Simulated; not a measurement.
# EuCd2Sb2 (P-3m1): notebook, part 3 of 3

Earlier steps stand in the parts before.

### 4 Relaxation of cell and atoms, PBEsol, collinear spin, ferromagnetic start, target pressure 5 GPa, at which the enthalpy is minimised

input.yaml

```yaml
crystal:
  lattice:
    - [4.7439215846, 0.0, 0.0]
    - [-2.3719607923, 4.1083566058, 0.0]
    - [0.0, 0.0, 7.70451817]
  atoms:
    - { symbol: Eu, position: [0.0, 0.0, 0.0], spin: 7.0 }
    - { symbol: Sb, position: [0.3333333333, 0.6666666667, 0.24558791] }
    - { symbol: Sb, position: [0.6666666667, 0.3333333333, 0.75441209] }
    - { symbol: Cd, position: [0.3333333333, 0.6666666667, 0.63469581] }
    - { symbol: Cd, position: [0.6666666667, 0.3333333333, 0.36530419] }
hamiltonian:
  xc: pbesol
  pseudopotentials: { kind: paw }
magnetization:
  spin_polarized: true
kpoints:
  mp_grid: { grid: [7, 7, 4] }
scf:
  occupations: { method: fermi_dirac, width: 0.05 }
output:
  forces: true
  stress: true
  eigenvalues: true
  write_density: true
  write_potential: true
  elf: true
  volumetric_format: npy
relax:
  f_tol: 0.01
  max_steps: 40
  cell: { stress_tol: 0.05, p_target: 5.0 }
```

Potentials or basis: built-in PAW.

On the command line:

```sh
$ dft run input.yaml --threads 2 --pin off --max-ram 5632MiB --backend cpu --events-out ev --progress --plain --runs-dir out
```

The log of the run:

```text
Warning: RAYON_NUM_THREADS=2 ignored (pool sized by the plan → 2); use --threads N
Engine: dft, aarch64-unknown-linux-gnu
Pseudopotentials: kind: paw
Pseudopotential: Eu, paw, valence charge 17, recommended cutoff 420 eV (normal), Eu.paw
Pseudopotential: Sb, paw, valence charge 15, recommended cutoff 420 eV (normal), Sb.paw
Pseudopotential: Cd, paw, valence charge 20, recommended cutoff 420 eV (normal), Cd.paw
Functional definition: PBEsol
  exchange = pbesol_x
  correlation = pbesol_c
[... 168 lines left out ...]
  k-point 1 ↑: bands = ["-90.5687", "-90.5681", "-51.6617", "-51.6617", "-51.6579", "-51.6579", "-51.6498", "-51.6455", "-28.6506", "-16.2061", "-16.2061", "-16.2031", "-16.2031", "-16.1808", "-16.1803", "-16.1727", "-16.1727", "-16.1697", "-16.1697", "-7.5556", "-7.4517", "-7.4517", "1.5014", "2.0346", "3.0962", "3.0962", "3.1265", "3.1265", "3.3978", "3.3978", "3.4951", "3.6525", "3.6525", "3.7977", "7.7184", "10.5764", "10.5764", "11.0011", "11.6729", "11.6729", "12.2796", "12.3924", "12.3924", "12.4296", "12.5284", "12.7496", "12.8786", "12.8786", "13.8818", "13.9488", "13.9488", "15.0855", "15.6250", "15.6250", "16.6059", "16.6059", "16.7154"]
  k-point 2 ↑: bands = ["-90.5687", "-90.5681", "-51.6617", "-51.6617", "-51.6579", "-51.6579", "-51.6498", "-51.6455", "-28.6506", "-16.2063", "-16.2063", "-16.2028", "-16.2028", "-16.1807", "-16.1805", "-16.1726", "-16.1726", "-16.1699", "-16.1699", "-7.5561", "-7.4517", "-7.4517", "1.7026", "1.9298", "3.0909", "3.0909", "3.1304", "3.1304", "3.4027", "3.4027", "3.4630", "3.5199", "3.6477", "3.6477", "8.6280", "10.0881", "10.8050", "10.8050", "11.3918", "11.3918", "12.2682", "12.3929", "12.3929", "12.4296", "12.4790", "12.6019", "12.7330", "12.7330", "13.8957", "13.8957", "13.9571", "15.8681", "16.2387", "16.2387", "16.8657", "16.8730", "16.8730"]
  k-point 27 ↓: bands = ["-90.5674", "-90.5673", "-51.6616", "-51.6601", "-51.6593", "-51.6569", "-51.6451", "-51.6444", "-25.6070", "-16.2096", "-16.2088", "-16.2086", "-16.2058", "-16.1849", "-16.1849", "-16.1774", "-16.1768", "-16.1763", "-16.1754", "-5.3432", "-5.2906", "-5.2613", "2.0815", "2.1109", "3.1897", "3.2725", "3.2882", "3.3457", "3.3713", "3.4108", "3.4446", "3.5862", "4.2268", "4.4586", "7.3180", "7.4301", "9.1369", "9.6645", "10.5965", "10.9541", "14.0411", "14.0527", "15.3272", "15.7410", "15.8450", "16.3432", "16.6225", "16.9450", "17.0255", "17.0420", "17.1097", "17.1592", "17.3681", "17.4205", "18.1983", "18.7083", "18.9263"]
--- Relaxed structure (5 steps of the walk, 5 accepted, 1 SCFs on fresh bases) ---
  F+E_penalty+E_count = -37851.03975029 eV   max|allowed force component| = 3.361e-3 eV/Å   (the final SCF, on the basis selected at the relaxed cell)
  cell:  # Å, volume = 129.9078 Å³
    - [4.58218628172583, 1.008445333876351e-32, -6.495589358604908e-17]
    - [-2.291093140862915, 3.968289724847128, 3.247794679302454e-17]
    - [-1.0549370461949092e-16, -4.46672188424392e-33, 7.1442898028853685]
  atoms:
    - { symbol: Eu, position: [4.826965926562284e-35, -4.961292442155799e-35, 3.152193054491207e-19] }
    - { symbol: Sb, position: [0.3333333333333333, 0.6666666666666666, 0.23415778627587008] }
    - { symbol: Sb, position: [0.6666666666666666, 0.3333333333333333, 0.7658422137241301] }
    - { symbol: Cd, position: [0.3333333333333333, 0.6666666666666666, 0.638059205252554] }
    - { symbol: Cd, position: [0.6666666666666666, 0.3333333333333333, 0.3619407947474462] }
```

rho_z.tsv:

```text
# z_ang	rho[e/angstrom^3]	rho_spin[e/angstrom^3]
# format = dft-planar-average/11
# lattice	4.582186282	0.000000000	-0.000000000
# lattice	-2.291093141	3.968289725	0.000000000
# lattice	-0.000000000	-0.000000000	7.144289803
# sites	5
# site	63	0.000000000	-0.000000000	0.000000000
# site	51	-0.000000000	2.645526483	1.672891085
# site	51	2.291093141	1.322763242	5.471398718
# site	48	-0.000000000	2.645526483	4.558479874
# site	48	2.291093141	1.322763242	2.585809929
0.000000	8.487572e-1	5.004275e-1
0.148839	7.957346e-1	4.378531e-1
0.297679	6.642782e-1	2.950448e-1
0.446518	5.119535e-1	1.573372e-1
0.595357	3.846386e-1	7.178785e-2
0.744197	3.024892e-1	3.249732e-2
[... 40 lines left out ...]
6.846611	6.642782e-1	2.950448e-1
6.995450	7.957346e-1	4.378531e-1
```

It took 1.8 min on 2 threads of Arm Neoverse V2, shared host; peak memory 0.7 GiB.

What came out:

* Free energy: -37851.0398 eV
* Relaxed volume: 25.98 Å³/atom
* Relaxed cell: a = 4.582 Å, b = 4.582 Å, c = 7.144 Å, α = 90.00°, β = 90.00°, γ = 120.00°
* Space group after relaxing (to 0.05 Å): P-3m1 (No. 164)
* Energy change on relaxing (the enthalpy is what falls): +22.8 meV/atom
* Ionic steps: 6
* Pressure after relaxing: 5.0 GPa
* Largest force after relaxing: 0.003 eV/Å
* Band gap on the k mesh: none (metal or under the smearing width)
* Net moment: 6.97 μB per cell
* Absolute moment: 7.12 μB per cell
* Site moments: Eu +6.77; Sb -0.02; Cd +0.00 μB

Forces in eV/Å, atoms in the order of the input:
```
Eu   0.000  0.000  0.000
Sb   0.000  0.000 -0.002
Sb   0.000  0.000  0.002
Cd   0.000  0.000  0.003
Cd   0.000  0.000 -0.003
```

Step by step:
```tsv
step	energy change (eV)	largest force (eV/Å)	volume (Å³)
1	0.0000	0.0179	150.16
2	0.1104	0.3136	130.73
3	0.1237	0.1120	129.49
4	0.1069	0.0158	129.95
5	0.1081	0.0034	129.91
6	0.1140	0.0034	129.91
```

Final structure:
```
Eu Sb Cd
1.0
     4.58219    0.00000    0.00000
    -2.29109    3.96829    0.00000
     0.00000    0.00000    7.14429
Eu Sb Cd
1 2 2
Direct
  0.00000 0.00000 0.00000
  0.33333 0.66667 0.23416
  0.66667 0.33333 0.76584
  0.33333 0.66667 0.63806
  0.66667 0.33333 0.36194
```

Caveat: the plane-wave basis is chosen anew once the cell has moved, so the energies of steps on either side of that aren't comparable; spin-orbit coupling is left out, which moves the levels of the heavy elements; a cell with one magnetic atom can't hold antiferromagnetic order, which such compounds often take; without U or exact exchange the f levels are misplaced, which can shift volumes; the PAW data sets come from PBE, with cores solved anew for the run's functional, which leaves a small shift of forces and pressure. The state reached can hang on the start; a lower one may exist.

### 5 Relaxation of cell and atoms, PBEsol, collinear spin, ferromagnetic start, target pressure 10 GPa, at which the enthalpy is minimised

Edit input.yaml of step 4 so:

```diff
@@ -24,6 +24,2 @@
   eigenvalues: true
-  write_density: true
-  write_potential: true
-  elf: true
-  volumetric_format: npy
 relax:
@@ -31,2 +27,2 @@
   max_steps: 40
-  cell: { stress_tol: 0.05, p_target: 5.0 }
+  cell: { stress_tol: 0.05, p_target: 10.0 }
```

On the command line:

```sh
$ dft run input.yaml --threads 2 --pin off --max-ram 5632MiB --backend cpu --events-out ev --progress --plain --runs-dir out
```

It took 2.3 min on 2 threads of Arm Neoverse V2, shared host; peak memory 0.7 GiB.

The run converged. Its results:

```
Free energy                                            : -37850.6617 eV
Relaxed volume                                         : 24.34 Å³/atom
Relaxed cell                                           : a = 4.495 Å, b = 4.495 Å, c = 6.954 Å, α = 90.00°, β = 90.00°, γ = 120.00°
Space group after relaxing (to 0.05 Å)                 : P-3m1 (No. 164)
Energy change on relaxing (the enthalpy is what falls) : +98.4 meV/atom
Ionic steps                                            : 8
Pressure after relaxing                                : 10.0 GPa
Band gap on the k mesh                                 : none (metal or under the smearing width)
Net moment                                             : 6.99 μB per cell
Absolute moment                                        : 7.13 μB per cell
Site moments                                           : Eu +6.74; Sb -0.02; Cd +0.00 μB
```

Step by step:
| step | energy change (eV) | largest force (eV/Å) | volume (Å³) |
| --- | --- | --- | --- |
| 1 | 0.0000 | 0.0179 | 150.16 |
| 2 | 0.1430 | 0.4235 | 130.08 |
| 3 | 0.6504 | 0.1295 | 119.29 |
| 4 | 0.4677 | 0.0075 | 121.95 |
| 5 | 0.4808 | 0.0048 | 121.74 |
| 6 | 0.4885 | 0.0047 | 121.74 |
| 7 | 0.4921 | 0.0012 | 121.68 |
| 8 | 0.4921 | 0.0012 | 121.68 |

Final structure:
```yaml
crystal:
  lattice:
    - [4.49497, 0.00000, 0.00000]
    - [-2.24749, 3.89276, 0.00000]
    - [0.00000, 0.00000, 6.95397]
  atoms:
    - { symbol: Eu, position: [0.00000, 0.00000, 0.00000] }
    - { symbol: Sb, position: [0.33333, 0.66667, 0.22983] }
    - { symbol: Sb, position: [0.66667, 0.33333, 0.77017] }
    - { symbol: Cd, position: [0.33333, 0.66667, 0.63828] }
    - { symbol: Cd, position: [0.66667, 0.33333, 0.36172] }
```

Levels at points of the mesh, in eV from the Fermi level:
Spin up:
```
            k point  band 45  band 46  band 47  band 48  band 49  band 50
 (0.00, 0.00, 0.00)     0.19     0.46     0.46     0.66     0.94     0.98
(0.00, 0.00, -0.50)    -0.32    -0.03    -0.03    -0.03     0.99     0.99
```
Spin down:
| k point | band 38 | band 39 | band 40 | band 41 | band 42 | band 43 |
| --- | --- | --- | --- | --- | --- | --- |
| (0.00, 0.00, 0.00) | -0.89 | -0.29 | -0.29 | 0.49 | 1.07 | 1.51 |
| (0.00, 0.00, -0.50) | -1.99 | -1.19 | -1.19 | 0.08 | 0.99 | 1.53 |

Caveat: the volume moved by over 15 %; the plane-wave basis is chosen anew once the cell has moved, so the energies of steps on either side of that aren't comparable; spin-orbit coupling is left out, which moves the levels of the heavy elements; a cell with one magnetic atom can't hold antiferromagnetic order, which such compounds often take; without U or exact exchange the f levels are misplaced, which can shift volumes; the PAW data sets come from PBE, with cores solved anew for the run's functional, which leaves a small shift of forces and pressure. The state reached can hang on the start; a lower one may exist.

### 6 The runs side by side

| cell | target pressure (GPa) | gap on the mesh (eV) | pressure (GPa) | moment (μB) |
| --- | --- | --- | --- | --- |
| relaxed | 0 | none | 0.0 | 6.96 |
| relaxed to 2 GPa | 2 | none | 2.0 | 6.96 |
| relaxed to 5 GPa | 5 | none | 5.0 | 6.97 |
| relaxed to 10 GPa | 10 | none | 10.0 | 6.99 |

Alike in all rows: task relaxation of cell and atoms; level PBEsol; potentials or basis built-in PAW; spin collinear, ferromagnetic start; k mesh 7 × 7 × 4; cutoff (eV) 420; smearing fermi-dirac 0.05 eV.

Caveats: the plane-wave basis is chosen anew once the cell has moved, so the energies of steps on either side of that aren't comparable; spin-orbit coupling is left out, which moves the levels of the heavy elements; a cell with one magnetic atom can't hold antiferromagnetic order, which such compounds often take; without U or exact exchange the f levels are misplaced, which can shift volumes; the PAW data sets come from PBE, with cores solved anew for the run's functional, which leaves a small shift of forces and pressure; the volume moved by over 15 % (some runs).

Absolute energies hang on the potentials; compare differences alone.
